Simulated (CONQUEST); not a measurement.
Crystal: GaAs.

```
CELL_PARAMETERS angstrom
3.99777 0.00000 0.00000
0.00000 3.99777 0.00000
0.00000 0.00000 5.65370
ATOMIC_POSITIONS crystal
As 0.00826 0.50906 0.24884
As 0.50826 0.00906 0.74884
Ga 0.48894 0.50016 0.50949
Ga 0.98894 0.00016 0.00949
```

The cell isn't the ideal one: atoms moved at random, drawn with an rms of 0.05 Å.

Base run:

| Quantity | Value |
| --- | --- |
| Program | CONQUEST 1.3 |
| Functional | PBE |
| Potentials or basis | PseudoDojo NC PBE, DZP, multi-site functions of range 5 bohr, grid cutoff 120 Ha |
| k mesh | 7 × 7 × 5 |
| Occupations | fermi-dirac, width 0.05 eV |
| Spin | no spin polarisation |

Its results: band gap on the k mesh 0.28 eV; pressure 5.2 GPa; largest force 0.910 eV/Å.

Q: The run is repeated on the same cell with these changes: potentials or basis from PseudoDojo NC PBE, DZP, multi-site functions of range 5 bohr, grid cutoff 120 Ha to PseudoDojo NC PBE, DZP, multi-site functions of range 12 bohr, grid cutoff 120 Ha. What comes out?

A: Band gap on the k mesh 0.23 eV; pressure 4.4 GPa; largest force 0.929 eV/Å.

Caveats: multi-site functions contract the basis, which raises the energy a little and makes forces and stress less exact; an odd mesh through Γ misses points on the zone boundary, where band edges often lie; the basis of atomic orbitals isn't converged, which shifts pressures, moduli and gaps.

Time and hardware: of two timed runs behind this (PBE single point), the shorter took 1.8 min of wall time and the longer 4.2 min, on one thread of Intel Xeon Platinum 8375C (Ice Lake). Launch command: `Conquest`. The hosts were shared with other jobs, which can slow a run.
